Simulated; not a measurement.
Crystal: BiTe3.

```
Bi Te
1.0
     2.15840    1.24615    8.29153
    -2.15840    1.24615    8.29153
     0.00000   -2.49230    8.29153
Bi Te
1 3
Direct
  0.60743 0.60743 0.60743
  0.19482 0.19482 0.19482
  0.02272 0.02272 0.02272
  0.77652 0.77652 0.77652
```

The cell comes from a database or a generator and needn't be the stable form of this composition.

| Item | Value |
| --- | --- |
| Program | unnamed code |
| Task | single point |
| Functional | PBE |
| Potentials or basis | built-in PAW |
| Cutoff | 420 eV (not typed: the program's choice for these potentials) |
| k mesh | 7 × 7 × 7 |
| Occupations | fermi-dirac, width 0.05 eV |
| Spin | no spin polarisation |

On this cell: pressure 0.0 GPa; largest force 0.072 eV/Å; band gap on the k mesh none (metal or under the smearing width).

The same run follows on a disturbed copy (atoms moved at random, drawn with an rms of 0.05 Å):

```xyz
4
Lattice="2.1584 1.2462 8.2915 -2.1584 1.2462 8.2915 0.0000 -2.4923 8.2915" Properties=species:S:1:pos:R:3 pbc="T T T"
Bi   -0.0386    0.0131   15.0923
Te    0.0540    0.0243    4.8595
Te   -0.0219   -0.0170    0.5655
Te   -0.0093   -0.0476   19.3612
```

What changes?

The energy (extrapolated to zero smearing) moves by +3.2 meV/atom; pressure 0.1 GPa; largest force 0.224 eV/Å; band gap on the k mesh none (metal or under the smearing width).

Forces in eV/Å, atoms in the order of the input:
```
Bi   0.097 -0.060  0.193
Te  -0.126 -0.016  0.006
Te   0.064  0.088  0.005
Te  -0.034 -0.012 -0.203
```

Stress tensor (GPa, compression positive):
```
 0.04 -0.27  0.56
-0.27  0.23  0.14
 0.56  0.14 -0.07
```

Caveats: spin-orbit coupling is left out, which moves the levels of the heavy elements.

Time and hardware: of two timed runs behind this (PBE single point; inputs of 4 atoms), the shorter needed 12 s of wall time and the longer 47 s, on 2 threads of Arm Neoverse V1. Launch command: `dft run input.yaml --threads 2 --pin off --max-ram 5120MiB --backend cpu --events-out ev --progress --plain --runs-dir out`. The hosts were shared, so the times are rough. The program was a development build.
